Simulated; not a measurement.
MoS2: relaxation of the atoms with PBE

MoS2, a slab with vacuum:

```xyz
6
Lattice="3.1630 0.0000 0.0000 -1.5815 2.7392 0.0000 0.0000 0.0000 24.1268" Properties=species:S:1:pos:R:3 pbc="T T T"
S     0.0000    1.8262    7.5000
Mo    1.5815    0.9131    9.0021
S     0.0000    1.8262   10.5035
S     0.0000    0.0000   13.6233
Mo    0.0000    1.8262   15.1254
S     0.0000    0.0000   16.6268
```

The cell isn't the ideal one: the (0 0 1) slab of MoS2, cut from the database cell, not relaxed.

```json
{
 "Program": "unnamed code",
 "Task": "relaxation of the atoms",
 "Functional": "PBE",
 "Potentials or basis": "JTH PAW",
 "Cutoff": "1800 eV (not typed: the program's choice for these potentials)",
 "k mesh": "10 × 10 × 1",
 "Occupations": "fermi-dirac, width 0.05 eV",
 "Spin": "no spin polarisation",
 "Boundary along the surface normal": "dipole_correction",
 "Atoms held (counted from 0)": "[0, 1, 2]",
 "Miller": "[0, 0, 1]",
 "Bulk formula": "MoS2"
}
```

```json
{
  "Energy gained by relaxing": "21.9 meV/atom",
  "Ionic steps": "8",
  "Largest force after relaxing": "1.399 eV/Å",
  "Band gap on the k mesh": "1.48 eV, indirect (least direct gap 1.78 eV)",
  "Work function of the upper face": "5.03 eV",
  "Work function of the lower face": "5.03 eV",
  "Dipole across the slab": "0.000 e·Å"
}
```

Forces in eV/Å, atoms in the order of the input:
```
S    0.000  0.000 -1.389
Mo   0.000  0.000 -0.012
S    0.000  0.000  1.399
S    0.000  0.000  0.001
Mo   0.000  0.000  0.000
S    0.000  0.000  0.000
```

Step by step:
```tsv
step	energy change (eV)	largest force (eV/Å)
1	0.0000	1.3957
2	-0.0906	1.3913
3	-0.1125	1.3904
4	-0.1218	1.3896
5	-0.1270	1.3891
6	-0.1298	1.3918
7	-0.1310	1.3966
8	-0.1314	1.3986
```

Final structure:
```yaml
crystal:
  lattice:
    - [3.16300, 0.00000, 0.00000]
    - [-1.58150, 2.73924, 0.00000]
    - [0.00000, 0.00000, 24.12682]
  atoms:
    - { symbol: S, position: [0.33333, 0.66667, 0.31086] }
    - { symbol: Mo, position: [0.66667, 0.33333, 0.37311] }
    - { symbol: S, position: [0.33333, 0.66667, 0.43535] }
    - { symbol: S, position: [0.00000, 0.00000, 0.61098] }
    - { symbol: Mo, position: [0.33333, 0.66667, 0.67606] }
    - { symbol: S, position: [0.00000, 0.00000, 0.74113] }
```

Levels at points of the mesh, in eV from the valence-band top:
| k point | band 24 | band 25 | band 26 | band 27 | band 28 | band 29 |
| --- | --- | --- | --- | --- | --- | --- |
| (0.00, 0.00, 0.00) | -1.62 | -0.29 | 0.00 | 2.60 | 2.60 | 2.63 |
| (0.00, -0.50, 0.00) | -1.10 | -0.89 | -0.83 | 2.01 | 2.14 | 2.59 |

Run time: 3.6 min on 4 threads of Arm Neoverse V2, on a shared host, peak memory 2.2 GiB.
